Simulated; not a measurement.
Molecular dynamics on a 1×1×1 supercell (4 atoms) of RbLuSe2 (R-3m), relaxed with r2SCAN. Forces come from PBEsol in a plane-wave code: a Langevin thermostat at fixed volume, 200 K, steps of 2 fs. Spin polarisation is off, nuclei are classical, and the run is far too short for thermal averages.

```yaml
crystal:
  lattice:
    - [2.070746643, 1.1955461318, 7.9305396272]
    - [-2.070746643, 1.1955461318, 7.9305396272]
    - [0.0, -2.3910922635, 7.9305396272]
  atoms:
    - { symbol: Rb, position: [0.0, 0.0, 0.0] }
    - { symbol: Lu, position: [0.5, 0.5, 0.5] }
    - { symbol: Se, position: [0.2308868751, 0.2308868751, 0.2308868751] }
    - { symbol: Se, position: [0.7691131249, 0.7691131249, 0.7691131249] }
kpoints:
  mp_grid: { grid: [4, 4, 4] }
hamiltonian:
  xc: pbesol
scf:
  occupations: { method: fermi_dirac, width: 0.02 }
md:
  ensemble: nvt_langevin
  temperature: 200
  timestep: 2.0
  n_steps: 20
  initial_velocities: maxwell_boltzmann
  seed: 19
```

Run as `dft run input.yaml --threads 4 --pin off --max-ram 3686MiB --backend cpu --events-out ev --progress --plain --runs-dir out`. It took 60 s on 4 threads of Arm Neoverse V2, on a shared host, load about 0.7 per core; peak host memory 0.58 GiB.

| step | t (fs) | T (K) | free energy F from step 0 (meV/atom) | kinetic energy (meV/atom) | largest force (eV/Å) |
| --- | --- | --- | --- | --- | --- |
| 0 | 0 | 150 | 0.0 | 19.4 | 0.07 |
| 1 | 2 | 142 | 0.1 | 18.4 | 0.08 |
| 2 | 4 | 133 | 0.2 | 17.2 | 0.09 |
| 3 | 6 | 126 | 0.3 | 16.3 | 0.09 |
| 4 | 8 | 122 | 0.5 | 15.7 | 0.10 |
| 5 | 10 | 142 | 0.7 | 18.3 | 0.11 |
| 6 | 12 | 171 | 1.1 | 22.1 | 0.12 |
| 7 | 14 | 176 | 1.5 | 22.8 | 0.14 |
| 8 | 16 | 183 | 2.0 | 23.6 | 0.16 |
| 9 | 18 | 158 | 2.6 | 20.4 | 0.18 |
| 10 | 20 | 158 | 3.2 | 20.4 | 0.20 |
| 11 | 22 | 155 | 3.8 | 20.1 | 0.21 |
| 12 | 24 | 146 | 4.3 | 18.9 | 0.22 |
| 13 | 26 | 147 | 4.9 | 19.0 | 0.22 |
| 14 | 28 | 173 | 5.4 | 22.3 | 0.23 |
| 15 | 30 | 178 | 6.0 | 23.0 | 0.24 |
| 16 | 32 | 226 | 6.6 | 29.2 | 0.26 |
| 17 | 34 | 220 | 7.3 | 28.4 | 0.27 |
| 18 | 36 | 204 | 8.0 | 26.4 | 0.29 |
| 19 | 38 | 193 | 8.8 | 25.0 | 0.31 |
| 20 | 40 | 181 | 9.6 | 23.4 | 0.33 |

The temperature starts at 150 K, is lowest at step 4 (122 K, 8 fs) and ends at 181 K. The first value is 3/4 of the setting, since velocities are drawn without the motion of the centre of mass and T is counted over all atoms. By the last step the atoms have moved 0.07 Å in the root mean square, the drift of the whole cell taken out, 0.10 Å at most.

Positions (Å) and forces (eV/Å) at step 20:
```
Rb  -0.053   0.035   0.069     0.046  -0.085  -0.280
Lu   0.028   0.030  11.855    -0.174  -0.230   0.150
Se  -0.022  -0.073   5.462     0.110   0.253  -0.093
Se  -0.014  -0.019  18.242     0.018   0.062   0.224
```
